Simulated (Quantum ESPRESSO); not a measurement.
# SnAs (Fm-3m) in Quantum ESPRESSO: further runs

The runs below take SnAs through band structure, single point, equation of state, with LDA, PBEsol.

Everything below comes from runs of Quantum ESPRESSO 7.5. Logs are shortened: lines on timing, memory, paths and dates and some standing lists are left out, and cuts for length are marked.

## (1) The structure

The structure is cubic, space group Fm-3m (No. 225). The conventional cell has a = 5.681 Å, b = 5.681 Å, c = 5.681 Å, α = 90.00°, β = 90.00°, γ = 90.00°. Around Sn (site symmetry m-3m) lie 6 As at 2.84 Å. As (site symmetry m-3m) has 6 Sn at 2.84 Å as nearest neighbours.

## (2) Band structure, LDA

pw.in reads:

```
&CONTROL
  calculation = 'scf'
  prefix = 'pwscf'
  outdir = './tmp'
  pseudo_dir = './pseudo'
  tprnfor = .true.
  tstress = .true.
  disk_io = 'low'
/
&SYSTEM
  ibrav = 0
  A = 4.01707362
  nat = 2
  ntyp = 2
  ecutwfc = 80
  nbnd = 22
  occupations = 'smearing'
  smearing = 'fd'
  degauss = 0.00367493
/
&ELECTRONS
  conv_thr = 4d-10
  electron_maxstep = 120
  mixing_beta = 0.5
/
ATOMIC_SPECIES
Sn   118.7100 Sn.upf
As    74.9216 As.upf
CELL_PARAMETERS alat
   0.0000000000    0.7071067819    0.7071067819
   0.7071067819    0.0000000000    0.7071067819
   0.7071067819    0.7071067819    0.0000000000
ATOMIC_POSITIONS alat
Sn     0.0000000000    0.0000000000    0.0000000000
As     0.7071067819    0.7071067819    0.7071067819
K_POINTS automatic
8 8 8 0 0 0
```

bands.in reads:

```
&CONTROL
  calculation = 'bands'
  prefix = 'pwscf'
  outdir = './tmp'
  pseudo_dir = './pseudo'
  disk_io = 'low'
  verbosity = 'high'
/
&SYSTEM
  ibrav = 0
  A = 4.01707362
  nat = 2
  ntyp = 2
  ecutwfc = 80
  nbnd = 22
  occupations = 'smearing'
  smearing = 'fd'
  degauss = 0.00367493
/
&ELECTRONS
  conv_thr = 1d-08
  electron_maxstep = 120
  mixing_beta = 0.5
  diago_full_acc = .true.
/
ATOMIC_SPECIES
Sn   118.7100 Sn.upf
As    74.9216 As.upf
CELL_PARAMETERS alat
   0.0000000000    0.7071067819    0.7071067819
   0.7071067819    0.0000000000    0.7071067819
   0.7071067819    0.7071067819    0.0000000000
ATOMIC_POSITIONS alat
Sn     0.0000000000    0.0000000000    0.0000000000
As     0.7071067819    0.7071067819    0.7071067819
K_POINTS crystal
60
 0.0000000000  0.0000000000  0.0000000000 1
 0.0625000000  0.0000000000  0.0625000000 1
 0.1250000000  0.0000000000  0.1250000000 1
 0.1875000000  0.0000000000  0.1875000000 1
 0.2500000000  0.0000000000  0.2500000000 1
 0.3125000000  0.0000000000  0.3125000000 1
 0.3750000000  0.0000000000  0.3750000000 1
 0.4375000000  0.0000000000  0.4375000000 1
 0.5000000000  0.0000000000  0.5000000000 1
 0.5000000000  0.0625000000  0.5625000000 1
 0.5000000000  0.1250000000  0.6250000000 1
 0.5000000000  0.1875000000  0.6875000000 1
 0.5000000000  0.2500000000  0.7500000000 1
 0.4375000000  0.3125000000  0.7500000000 1
 0.3750000000  0.3750000000  0.7500000000 1
 0.3375000000  0.3375000000  0.6750000000 1
 0.3000000000  0.3000000000  0.6000000000 1
 0.2625000000  0.2625000000  0.5250000000 1
 0.2250000000  0.2250000000  0.4500000000 1
 0.1875000000  0.1875000000  0.3750000000 1
 0.1500000000  0.1500000000  0.3000000000 1
 0.1125000000  0.1125000000  0.2250000000 1
 0.0750000000  0.0750000000  0.1500000000 1
 0.0375000000  0.0375000000  0.0750000000 1
 0.0000000000  0.0000000000  0.0000000000 1
 0.0625000000  0.0625000000  0.0625000000 1
 0.1250000000  0.1250000000  0.1250000000 1
 0.1875000000  0.1875000000  0.1875000000 1
 0.2500000000  0.2500000000  0.2500000000 1
 0.3125000000  0.3125000000  0.3125000000 1
 0.3750000000  0.3750000000  0.3750000000 1
 0.4375000000  0.4375000000  0.4375000000 1
 0.5000000000  0.5000000000  0.5000000000 1
 0.5250000000  0.4500000000  0.5250000000 1
 0.5500000000  0.4000000000  0.5500000000 1
 0.5750000000  0.3500000000  0.5750000000 1
 0.6000000000  0.3000000000  0.6000000000 1
 0.6250000000  0.2500000000  0.6250000000 1
 0.5833333333  0.2500000000  0.6666666667 1
 0.5416666667  0.2500000000  0.7083333333 1
 0.5000000000  0.2500000000  0.7500000000 1
 0.5000000000  0.2857142857  0.7142857143 1
 0.5000000000  0.3214285714  0.6785714286 1
 0.5000000000  0.3571428571  0.6428571429 1
 0.5000000000  0.3928571429  0.6071428571 1
 0.5000000000  0.4285714286  0.5714285714 1
 0.5000000000  0.4642857143  0.5357142857 1
 0.5000000000  0.5000000000  0.5000000000 1
 0.4821428571  0.4821428571  0.5357142857 1
 0.4642857143  0.4642857143  0.5714285714 1
 0.4464285714  0.4464285714  0.6071428571 1
 0.4285714286  0.4285714286  0.6428571429 1
 0.4107142857  0.4107142857  0.6785714286 1
 0.3928571429  0.3928571429  0.7142857143 1
 0.3750000000  0.3750000000  0.7500000000 1
 0.6250000000  0.2500000000  0.6250000000 1
 0.5937500000  0.1875000000  0.5937500000 1
 0.5625000000  0.1250000000  0.5625000000 1
 0.5312500000  0.0625000000  0.5312500000 1
 0.5000000000  0.0000000000  0.5000000000 1
```

Potentials or basis: PseudoDojo 0.4.1 SR LDA standard.

Command:

```console
OMP_NUM_THREADS=1 pw.x -in pw.in > pw.out
OMP_NUM_THREADS=1 pw.x -in bands.in > bands.out
```

pw.out:

```text
This program is part of the open-source Quantum ESPRESSO suite
     for quantum simulation of materials; please cite
[... 9 lines left out ...]
     --------------------
     sticks:   dense  smooth     PW     G-vecs:    dense   smooth      PW
     Sum        1273    1273    367                29939    29939    4693

     Using Slab Decomposition

     bravais-lattice index     =            0
     lattice parameter (alat)  =       7.5912  a.u.
     unit-cell volume          =     309.3221 (a.u.)^3
     number of atoms/cell      =            2
     number of atomic types    =            2
     number of electrons       =        29.00
     number of Kohn-Sham states=           22
     kinetic-energy cutoff     =      80.0000  Ry
     charge density cutoff     =     320.0000  Ry
     scf convergence threshold =      4.0E-10
     mixing beta               =       0.5000
     number of iterations used =            8  plain     mixing
     Exchange-correlation= SLA  PW   NOGX NOGC
                           (   1   4   0   0   0   0   0)

     celldm(1)=   7.591169  celldm(2)=   0.000000  celldm(3)=   0.000000
     celldm(4)=   0.000000  celldm(5)=   0.000000  celldm(6)=   0.000000

     crystal axes: (cart. coord. in units of alat)
               a(1) = (   0.000000   0.707107   0.707107 )
               a(2) = (   0.707107   0.000000   0.707107 )
               a(3) = (   0.707107   0.707107   0.000000 )

     reciprocal axes: (cart. coord. in units 2 pi/alat)
               b(1) = ( -0.707107  0.707107  0.707107 )
               b(2) = (  0.707107 -0.707107  0.707107 )
               b(3) = (  0.707107  0.707107 -0.707107 )

     PseudoPot. # 1 for Sn read from file:
     Sn.upf
     Pseudo is Norm-conserving + core correction, Zval = 14.0
     Generated using ONCVPSP code by D. R. Hamann
     Using radial grid of 1608 points,  6 beta functions with:
                l(1) =   0
                l(2) =   0
                l(3) =   1
                l(4) =   1
                l(5) =   2
                l(6) =   2

     PseudoPot. # 2 for As read from file:
     As.upf
     Pseudo is Norm-conserving + core correction, Zval = 15.0
     Generated using ONCVPSP code by D. R. Hamann
     Using radial grid of 1326 points,  6 beta functions with:
                l(1) =   0
                l(2) =   0
                l(3) =   1
                l(4) =   1
                l(5) =   2
                l(6) =   2

     atomic species   valence    mass     pseudopotential
     Sn               14.00   118.71000     Sn( 1.00)
     As               15.00    74.92160     As( 1.00)

     48 Sym. Ops., with inversion, found

   Cartesian axes

     site n.     atom                  positions (alat units)
         1        Sn     tau(   1) = (   0.0000000   0.0000000   0.0000000  )
         2        As     tau(   2) = (   0.7071068   0.7071068   0.7071068  )

     number of k points=    29  Fermi-Dirac smearing, width (Ry)=  0.0037
                       cart. coord. in units 2pi/alat
        k(    1) = (   0.0000000   0.0000000   0.0000000), wk =   0.0039062
        k(    2) = (   0.0883883   0.0883883  -0.0883883), wk =   0.0312500
        k(    3) = (   0.1767767   0.1767767  -0.1767767), wk =   0.0312500
        k(    4) = (   0.2651650   0.2651650  -0.2651650), wk =   0.0312500
        k(    5) = (  -0.3535534  -0.3535534   0.3535534), wk =   0.0156250
        k(    6) = (   0.1767767   0.0000000   0.0000000), wk =   0.0234375
[... 21 lines left out ...]
        k(   28) = (  -0.7071068   0.1767767   0.0000000), wk =   0.0468750
        k(   29) = (  -0.7071068   0.3535534   0.0000000), wk =   0.0234375

     Dense  grid:    29939 G-vectors     FFT dimensions: (  45,  45,  45)

     Initial potential from superposition of free atoms

     starting charge      28.9986, renormalised to      29.0000
     Starting wfcs are   18 randomized atomic wfcs +    4 random wfcs

     Self-consistent Calculation

     iteration #  1     ecut=    80.00 Ry     beta= 0.50
     Davidson diagonalization with overlap
[... 51 lines left out ...]

   -24.2071 -24.2065 -24.2009 -24.1995 -24.1994 -10.0784 -10.0394 -10.0374
   -10.0096 -10.0072  -0.3303   5.0901   8.4743   8.7861   9.4754  15.2483
    16.5982  17.0584  17.8026  22.5496  22.6079  23.5231
[... 7 lines left out ...]
          k =-0.0884-0.4419 0.4419 (  3736 PWs)   bands (ev):

   -24.2070 -24.2064 -24.2001 -24.1997 -24.1994 -10.0730 -10.0507 -10.0235
   -10.0145 -10.0067   0.5750   3.4768   7.0947   9.5499  10.6405  14.8117
    15.3725  18.0941  19.0875  20.7926  21.0057  24.9319

          k = 0.0000-0.3536 0.3536 (  3759 PWs)   bands (ev):

   -24.2069 -24.2065 -24.2000 -24.1998 -24.1998 -10.0626 -10.0553 -10.0236
   -10.0149 -10.0138  -0.0889   4.1097   7.5035  10.4369  11.6672  13.7454
    14.5286  17.2872  19.5649  19.8347  21.7738  23.2336

          k = 0.5303 0.0000 0.0000 (  3728 PWs)   bands (ev):

   -24.2073 -24.2064 -24.2011 -24.1991 -24.1991 -10.0914 -10.0447 -10.0305
   -10.0020 -10.0020   0.1169   5.3934   7.4115   8.3221   8.3221  14.4347
    18.4841  18.4841  18.7961  22.5140  24.1917  24.6082

          k =-0.0884-0.6187 0.6187 (  3746 PWs)   bands (ev):

   -24.2074 -24.2063 -24.2010 -24.1991 -24.1990 -10.0946 -10.0428 -10.0325
   -10.0005  -9.9989   0.6459   4.9101   6.2059   8.2980   8.7251  14.7935
    17.9751  18.2699  19.8586  23.9064  23.9081  24.3520

          k = 0.0000-0.5303 0.5303 (  3741 PWs)   bands (ev):

   -24.2073 -24.2063 -24.2006 -24.1993 -24.1991 -10.0865 -10.0403 -10.0338
   -10.0064 -10.0014   0.8747   4.0928   6.0240   8.7193   9.5851  16.0346
    16.5289  17.6561  19.2855  22.1186  22.4933  25.5617

          k =-0.7071 0.0000 0.0000 (  3740 PWs)   bands (ev):

   -24.2076 -24.2063 -24.2012 -24.1989 -24.1989 -10.1011 -10.0469 -10.0283
    -9.9965  -9.9965   0.7783   5.4893   5.7846   8.0691   8.0691  14.1768
    19.0498  19.0498  20.6044  23.4062  25.5807  25.5811

          k = 0.3536 0.1768 0.0000 (  3730 PWs)   bands (ev):

   -24.2069 -24.2067 -24.2006 -24.1998 -24.1998 -10.0661 -10.0442 -10.0343
   -10.0154 -10.0134  -0.7225   5.1699   8.4734   9.9572  11.1851  14.5408
    15.5178  16.0426  17.9454  20.5645  22.0970  22.3103

          k =-0.2652-0.4419 0.6187 (  3741 PWs)   bands (ev):

   -24.2069 -24.2065 -24.2003 -24.1997 -24.1995 -10.0706 -10.0492 -10.0291
   -10.0131 -10.0077   0.0479   3.9854   7.9743   9.0778  11.6529  13.6495
    15.9743  16.9328  18.3191  21.5311  22.2453  24.1132
[... 13 lines left out ...]
          k =-0.0884-0.4419 0.6187 (  3743 PWs)   bands (ev):

   -24.2072 -24.2063 -24.2004 -24.1996 -24.1990 -10.0829 -10.0431 -10.0304
   -10.0126  -9.9994   0.8060   4.0075   6.6076   7.5413  11.1272  14.6701
    16.5903  18.4941  19.0960  20.7985  24.2538  24.9528

          k = 0.0000-0.3536 0.5303 (  3743 PWs)   bands (ev):

   -24.2071 -24.2064 -24.2000 -24.2000 -24.1992 -10.0764 -10.0481 -10.0220
   -10.0195 -10.0025   0.6694   3.8190   6.7693   8.0524  12.0706  13.4707
    17.2878  17.5830  19.5117  19.9151  22.7803  24.3588

          k =-0.7071 0.1768 0.0000 (  3740 PWs)   bands (ev):

   -24.2074 -24.2063 -24.2008 -24.1992 -24.1989 -10.0933 -10.0399 -10.0348
   -10.0042  -9.9965   0.8738   4.8291   5.7572   7.5040   9.8041  15.2071
    16.6128  19.3775  19.7713  22.3449  24.5031  25.6815

          k =-0.7071 0.3536 0.0000 (  3736 PWs)   bands (ev):

   -24.2073 -24.2063 -24.2000 -24.2000 -24.1989 -10.0830 -10.0439 -10.0224
   -10.0224  -9.9965   0.9851   4.2209   6.5058   6.5058  12.3701  13.5986
    17.5113  17.5113  20.3716  20.3716  24.9712  25.8021

     the Fermi energy is    11.3127 ev

!    total energy              =    -369.11761050 Ry
     estimated scf accuracy    <          1.1E-10 Ry
     smearing contrib. (-TS)   =      -0.00073532 Ry
     internal energy E=F+TS    =    -369.11687519 Ry

     The total energy is F=E-TS. E is the sum of the following terms:
     one-electron contribution =    -148.83184866 Ry
     hartree contribution      =      92.36687313 Ry
     xc contribution           =     -90.22097825 Ry
     ewald contribution        =    -222.43092141 Ry

     convergence has been achieved in   8 iterations

     Forces acting on atoms (cartesian axes, Ry/au):

     atom    1 type  1   force =    -0.00000000    0.00000000   -0.00000000
     atom    2 type  2   force =     0.00000000    0.00000000    0.00000000

     Total force =     0.000000     Total SCF correction =     0.000000

     Computing stress (Cartesian axis) and pressure

          total   stress  (Ry/bohr**3)                   (kbar)     P=       -4.51
  -0.00003064   0.00000000   0.00000000           -4.51        0.00        0.00
   0.00000000  -0.00003064   0.00000000            0.00       -4.51        0.00
   0.00000000   0.00000000  -0.00003064            0.00        0.00       -4.51

=------------------------------------------------------------------------------=
   JOB DONE.
=------------------------------------------------------------------------------=
```

Run time: 88 s. Hardware: 1 thread of Arm Neoverse V1, shared host; peak memory 0.11 GiB.

What came out:

| Property | Result |
| --- | --- |
| Free energy | -5022.1009 eV |
| Pressure | -0.5 GPa |
| Band gap on the k mesh | none (metal or under the smearing width) |

Levels at the corners of the path, in eV from the Fermi level:
```tsv
point	band 13	band 14	band 15	band 16	band 17	band 18
Γ	-0.98	-0.98	-0.98	5.64	5.64	5.64
X	-5.53	-3.24	-3.24	2.86	7.74	7.74
W	-4.81	-4.81	1.06	2.29	6.20	6.20
K	-5.29	-2.59	-1.73	4.72	5.22	6.34
Γ	-0.98	-0.98	-0.98	5.64	5.64	5.64
L	-0.48	-0.48	0.98	1.46	1.46	2.54
U	-5.29	-2.59	-1.73	4.72	5.22	6.34
W	-4.81	-4.81	1.06	2.29	6.20	6.20
L	-0.48	-0.48	0.98	1.46	1.46	2.54
K	-5.29	-2.59	-1.73	4.72	5.22	6.34
U	-5.29	-2.59	-1.73	4.72	5.22	6.34
X	-5.53	-3.24	-3.24	2.86	7.74	7.74
```

Caveat: spin-orbit coupling is left out, which moves the levels of the heavy elements.

## (3) Single point, PBEsol, 21.54 Å³/atom

pw.in reads:

```
&CONTROL
  calculation = 'scf'
  prefix = 'pwscf'
  outdir = './tmp'
  pseudo_dir = './pseudo'
  tprnfor = .true.
  tstress = .true.
  disk_io = 'nowf'
/
&SYSTEM
  ibrav = 0
  nat = 2
  ntyp = 2
  ecutwfc = 84
  nbnd = 22
  occupations = 'smearing'
  smearing = 'fd'
  degauss = 0.00367493
/
&ELECTRONS
  conv_thr = 4d-10
  electron_maxstep = 120
  mixing_beta = 0.5
/
ATOMIC_SPECIES
Sn   118.7100 Sn.upf
As    74.9216 As.upf
CELL_PARAMETERS angstrom
   0.0000000000    2.7825143418    2.7825143418
   2.7825143418    0.0000000000    2.7825143418
   2.7825143418    2.7825143418    0.0000000000
ATOMIC_POSITIONS crystal
Sn     0.0000000000    0.0000000000    0.0000000000
As     0.5000000000    0.5000000000    0.5000000000
K_POINTS automatic
8 8 8 0 0 0
```

Potentials or basis: PseudoDojo 0.4.1 SR PBEsol standard.

Command:

```console
OMP_NUM_THREADS=1 pw.x -in pw.in > pw.out
```

Wall time 38 s (1 thread of Arm Neoverse V1, shared host); peak memory 0.09 GiB.

It converged, with:

| Property | Result |
| --- | --- |
| Free energy | -5022.2970 eV |
| Pressure | 7.1 GPa |
| Band gap on the k mesh | none (metal or under the smearing width) |

## (4) Single point, PBEsol, 22.00 Å³/atom

pw.in: that of step 3 with these lines changed.

```diff
@@ -28,5 +28,5 @@
 CELL_PARAMETERS angstrom
-   0.0000000000    2.7825143418    2.7825143418
-   2.7825143418    0.0000000000    2.7825143418
-   2.7825143418    2.7825143418    0.0000000000
+   0.0000000000    2.8021101589    2.8021101589
+   2.8021101589    0.0000000000    2.8021101589
+   2.8021101589    2.8021101589    0.0000000000
 ATOMIC_POSITIONS crystal
```

Command:

```console
OMP_NUM_THREADS=1 pw.x -in pw.in > pw.out
```

Wall time 39 s (1 thread of Arm Neoverse V1, shared host); peak memory 0.09 GiB.

Results (log left out):

| Item | Value |
| --- | --- |
| Free energy | -5022.3314 eV |
| Pressure | 5.0 GPa |
| Band gap on the k mesh | none (metal or under the smearing width) |

## (5) Single point, PBEsol, 22.46 Å³/atom

pw.in: that of step 4 with these lines changed.

```diff
@@ -28,5 +28,5 @@
 CELL_PARAMETERS angstrom
-   0.0000000000    2.8021101589    2.8021101589
-   2.8021101589    0.0000000000    2.8021101589
-   2.8021101589    2.8021101589    0.0000000000
+   0.0000000000    2.8214356672    2.8214356672
+   2.8214356672    0.0000000000    2.8214356672
+   2.8214356672    2.8214356672    0.0000000000
 ATOMIC_POSITIONS crystal
```

Command:

```console
OMP_NUM_THREADS=1 pw.x -in pw.in > pw.out
```

Wall time 39 s (1 thread of Arm Neoverse V1, shared host); peak memory 0.09 GiB.

Results (log left out):

```yaml
Free_energy: -5022.3546 eV
Pressure: 3.1 GPa
Band_gap_on_the_k_mesh: none (metal or under the smearing width)
```

## (6) Single point, PBEsol, 22.92 Å³/atom

pw.in: that of step 5 with these lines changed.

```diff
@@ -28,5 +28,5 @@
 CELL_PARAMETERS angstrom
-   0.0000000000    2.8214356672    2.8214356672
-   2.8214356672    0.0000000000    2.8214356672
-   2.8214356672    2.8214356672    0.0000000000
+   0.0000000000    2.8405000000    2.8405000000
+   2.8405000000    0.0000000000    2.8405000000
+   2.8405000000    2.8405000000    0.0000000000
 ATOMIC_POSITIONS crystal
```

Potentials or basis: PseudoDojo 0.4.1 SR PBEsol standard.

Command:

```console
OMP_NUM_THREADS=1 pw.x -in pw.in > pw.out
```

Run time: 41 s. Hardware: 1 thread of Arm Neoverse V1, shared host; peak memory 0.09 GiB.

It converged, with:

```
Free energy            : -5022.3678 eV
Pressure               : 1.5 GPa
Band gap on the k mesh : none (metal or under the smearing width)
```

## (7) Single point, PBEsol, 23.38 Å³/atom

pw.in: that of step 6 with these lines changed.

```diff
@@ -28,5 +28,5 @@
 CELL_PARAMETERS angstrom
-   0.0000000000    2.8405000000    2.8405000000
-   2.8405000000    0.0000000000    2.8405000000
-   2.8405000000    2.8405000000    0.0000000000
+   0.0000000000    2.8593118065    2.8593118065
+   2.8593118065    0.0000000000    2.8593118065
+   2.8593118065    2.8593118065    0.0000000000
 ATOMIC_POSITIONS crystal
```

Command:

```console
OMP_NUM_THREADS=1 pw.x -in pw.in > pw.out
```

It took 41 s on 1 thread of Arm Neoverse V1, shared host; peak memory 0.1 GiB.

It converged, with:

| Item | Value |
| --- | --- |
| Free energy | -5022.3722 eV |
| Pressure | 0.0 GPa |
| Band gap on the k mesh | none (metal or under the smearing width) |

## (8) Single point, PBEsol, 23.84 Å³/atom

pw.in: that of step 7 with these lines changed.

```diff
@@ -28,5 +28,5 @@
 CELL_PARAMETERS angstrom
-   0.0000000000    2.8593118065    2.8593118065
-   2.8593118065    0.0000000000    2.8593118065
-   2.8593118065    2.8593118065    0.0000000000
+   0.0000000000    2.8778792866    2.8778792866
+   2.8778792866    0.0000000000    2.8778792866
+   2.8778792866    2.8778792866    0.0000000000
 ATOMIC_POSITIONS crystal
```

Command:

```console
OMP_NUM_THREADS=1 pw.x -in pw.in > pw.out
```

Wall time 42 s (1 thread of Arm Neoverse V1, shared host); peak memory 0.1 GiB.

Results (log left out):

| Item | Value |
| --- | --- |
| Free energy | -5022.3685 eV |
| Pressure | -1.3 GPa |
| Band gap on the k mesh | none (metal or under the smearing width) |

## (9) Single point, PBEsol, 24.29 Å³/atom

pw.in: that of step 8 with these lines changed.

```diff
@@ -28,5 +28,5 @@
 CELL_PARAMETERS angstrom
-   0.0000000000    2.8778792866    2.8778792866
-   2.8778792866    0.0000000000    2.8778792866
-   2.8778792866    2.8778792866    0.0000000000
+   0.0000000000    2.8962102221    2.8962102221
+   2.8962102221    0.0000000000    2.8962102221
+   2.8962102221    2.8962102221    0.0000000000
 ATOMIC_POSITIONS crystal
```

Potentials or basis: PseudoDojo 0.4.1 SR PBEsol standard.

Command:

```console
OMP_NUM_THREADS=1 pw.x -in pw.in > pw.out
```

Wall time 42 s (1 thread of Arm Neoverse V1, shared host); peak memory 0.1 GiB.

Results (log left out):

- Free energy: -5022.3575 eV
- Pressure: -2.5 GPa
- Band gap on the k mesh: none (metal or under the smearing width)

## (10) Equation of state, PBEsol

This step only gathers the single runs of the series.

What came out:

- Equilibrium volume: 23.38 Å³/atom
- Bulk modulus: 71 GPa
- Pressure derivative of the bulk modulus: 4.6

Energy against volume, from the lowest point:
```csv
volume (Å³/atom),energy (meV/atom)
21.543,37.59
22.002,20.37
22.460,8.78
22.918,2.17
23.377,0.00
23.835,1.85
24.294,7.34
```

Zero-point motion and thermal expansion aren't in these numbers.
